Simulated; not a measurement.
## All-electron card of YSn$_{3}$

```yaml
crystal:
  lattice:
    - [4.66600, 0.00000, 0.00000]
    - [0.00000, 4.66600, 0.00000]
    - [0.00000, 0.00000, 4.66600]
  atoms:
    - { symbol: Y, position: [0.00000, 0.00000, 0.00000] }
    - { symbol: Sn, position: [0.00000, 0.50000, 0.50000] }
    - { symbol: Sn, position: [0.50000, 0.00000, 0.50000] }
    - { symbol: Sn, position: [0.50000, 0.50000, 0.00000] }
```

Atom numbers follow the list: Y1, Sn2, Sn3, Sn4.

The cell is COD entry 4343790, as deposited and not checked against the literature; nothing was relaxed.

Spin polarisation is left out, and whether a magnetic state lies lower isn't shown here.

No spin–orbit coupling, which matters for the heavy atoms here.

Methods: DFT, PBE, all-electron LAPW, scalar-relativistic; DFT, PBE, PAW with the program's default frozen-core files, scalar-relativistic.

For LAPW: a Γ-centred 8×8×8 k mesh, Fermi–Dirac smearing of 0.05 eV, basis error target 1 meV/atom, no spin polarisation. PAW takes a cutoff of 420 eV at this cell. The runs share mesh, smearing and spin set-up. Values come from LAPW unless marked.

```json
{
 "Band gap": "none: with an odd electron count and no spin polarisation the bands can't all be full, a metal in this set-up (spin order or a larger cell could open a gap)",
 "Volume per atom": "171.4 bohr³"
}
```

Give the computed value. Bader charges (from the PAW run).

Y1 +1.43, Sn2 -0.48 e.

Predict this quantity. Density of states at the Fermi level (0.2 eV bin).

2.48 states/eV per cell.

Give the computed value. Pressure at this cell.

2.31 GPa.

Löwdin charges (with 0.10 e of the cell spilling out of the atomic basis, so their sizes and signs hang on that basis): what does the calculation give?

Y1 0.31, Sn2 -0.07 e.

Cost: of two timed runs behind this (inputs of 4 atoms), the shorter took 24 s of wall time and the longer 57 s, on one thread (processor not recorded). The program was a development build.
